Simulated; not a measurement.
**Trial inputs on MoPt**

The reference input for the program (plane-wave DFT with PAW):

```yaml
crystal:
  lattice:
    - [2.8214747274, 0.0, 0.0]
    - [-1.4107373637, 2.44346879, 0.0]
    - [0.0, 0.0, 4.527088]
  atoms:
    - { symbol: Mo, position: [0.66666667, 0.33333333, 0.0] }
    - { symbol: Pt, position: [0.33333333, 0.66666667, 0.5] }
basis:
  ecutwfc: 420
kpoints:
  mp_grid: { grid: [6, 6, 4] }
hamiltonian:
  xc: pbe
scf:
  occupations: { method: gaussian, width: 0.1 }
output:
  forces: true
  stress: true
  eigenvalues: true
```

Command:

```bash
dft run input.yaml --threads 1 --pin off --max-ram 1331MiB --backend cpu --events-out ev --progress --plain --runs-dir out
```

The run converges in 7 SCF iterations on 21 irreducible k-points: pressure -1.40 GPa, no gap.

These settings were drawn at random to show what each does; none of the numbers is a converged property of the crystal. Each trial's input is given as a difference from the reference's; energies are extrapolated to zero smearing where there is one, and pressure is positive in compression. Charged cells sit in a uniform background, and their pressures hang on that convention.

Trial 1:

```diff
 basis:
-  ecutwfc: 420
+  ecutwfc: "19 Ry"
 kpoints:
-  mp_grid: { grid: [6, 6, 4] }
+  mp_grid: { kspacing: 0.51 }
 hamiltonian:
-  xc: pbe
+  xc: blyp
 scf:
+  max_iter: 30
+  convergence: { dr2_threshold: "1e-11 eV" }
```

The run converges in 9 SCF iterations on 14 irreducible k-points: pressure 11.36 GPa, no gap. It warns that the cutoff lies under the recommended one, 420 eV for these potentials.

Trial 2:

```diff
 basis:
-  ecutwfc: 420
+  ecutwfc: "30 Ry"
 kpoints:
-  mp_grid: { grid: [6, 6, 4] }
+  mp_grid: { grid: [7, 2, 4] }
 hamiltonian:
+  dispersion: d3bjatm
 scf:
+  max_iter: 80
+  convergence: { dr2_threshold: "1e-11 eV" }
```

The run converges in 9 SCF iterations on 24 irreducible k-points: pressure -5.43 GPa, largest force 0.852 eV/Å, no gap. It warns that the cutoff lies under the recommended one, 420 eV for these potentials; that the mesh lowers the symmetry.

Trial 3:

```diff
 basis:
-  ecutwfc: 420
+  ecutwfc: "17 Ha"
```

The run converges in 7 SCF iterations on 21 irreducible k-points: energy 0.86 meV per atom below the reference, pressure -1.41 GPa, no gap.

Trial 4:

```diff
+total_charge: -1
 kpoints:
-  mp_grid: { grid: [6, 6, 4] }
+  mp_grid: { grid: [3, 3, 1], shift: [0.5, 0.5, 0] }
 scf:
-  occupations: { method: gaussian, width: 0.1 }
+  occupations: { method: fermi_dirac, width: 0.071 }
 output:
-  stress: true
+  stress: false
```

The run converges in 9 SCF iterations on 4 irreducible k-points: largest force 0.210 eV/Å, no gap. It warns that the mesh lowers the symmetry.

Trial 5:

```diff
 basis:
-  ecutwfc: 420
+  ecutwfc: "47 Ry"
```

The run converges in 7 SCF iterations on 21 irreducible k-points: energy 1.53 meV per atom below the reference, pressure -1.41 GPa, no gap.

Trial 6:

```diff
+total_charge: 0.5
-basis:
-  ecutwfc: 420
+basis: {}
 kpoints:
-  mp_grid: { grid: [6, 6, 4] }
+  mp_grid: { grid: [3, 3, 1] }
 hamiltonian:
-  xc: pbe
+  xc: r2scan
+  pseudopotentials: { kind: nc }
```

The run converges in 11 SCF iterations on 3 irreducible k-points: at 1143 eV, the cutoff that these potentials take when none is typed, pressure -7.05 GPa (with the neutralising background of the charged cell), no gap.

Wall times with 2 atoms in the input: BLYP single point, 4.2 s; PBE single point (4 runs), 3 to 25 s each; PBE+D3(BJ)+ATM single point, 5.7 s; r2SCAN single point, 9.5 s. They ran on one thread of Intel Xeon Platinum 8259CL (Skylake/Cascade Lake), where recorded. Each time covers all that its run computed. Some hosts were shared with other jobs. The program was a development build.
